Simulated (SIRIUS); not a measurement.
## PrO in SIRIUS: convergence with density tol

The system is PrO.

```
CELL_PARAMETERS angstrom
0.00000 2.53937 2.53937
2.53937 0.00000 2.53937
2.53937 2.53937 0.00000
ATOMIC_POSITIONS crystal
Pr 0.00000 0.00000 0.00000
O 0.50000 0.50000 0.50000
```

The cell comes from a database or a generator and needn't be the stable form of this composition.

```yaml
Program: SIRIUS 7.10.0
Task: single point
Functional: PBE
Potentials_or_basis: SSSP 1.3.0 PBE efficiency
Cutoff: 686 eV
Density_cutoff: 5497 eV
k_mesh: 8 × 8 × 8
Occupations: fermi-dirac, width 0.05 eV
Spin: collinear spin, ferromagnetic start
Starting_moments: "[2.0, 0.0] μB"
```

These are the settings of the first run; the series varies density tol, with any setting tied to it.

Hardware: 1 thread of Arm Neoverse V1 (shared host).

| density tol | energy less the tightest run, at zero smearing (meV/atom) | SCF cycles | CPU time (s) | peak memory (GiB) |
| --- | --- | --- | --- | --- |
| 0.01 | 0.00 | 27 | 250 | 0.65 |
| 0.001 | 0.00 | 27 | 240 | 0.65 |
| 0.0001 | 0.00 | 28 | 240 | 0.65 |
| 1e-05 | 0.00 | 30 | 250 | 0.65 |
| 1e-06 | 0.00 | 35 | 270 | 0.65 |
| 1e-07 | 0.00 | 44 | 310 | 0.66 |

Against the tightest run, the energy stays within 1 meV/atom from 0.01 on. The tightest run that finished is the yardstick and may itself not be fully converged.

Caveat, for the tightest run too: the magnetic or orbital state may not be the lowest. The state reached can hang on the start; a lower one may exist.
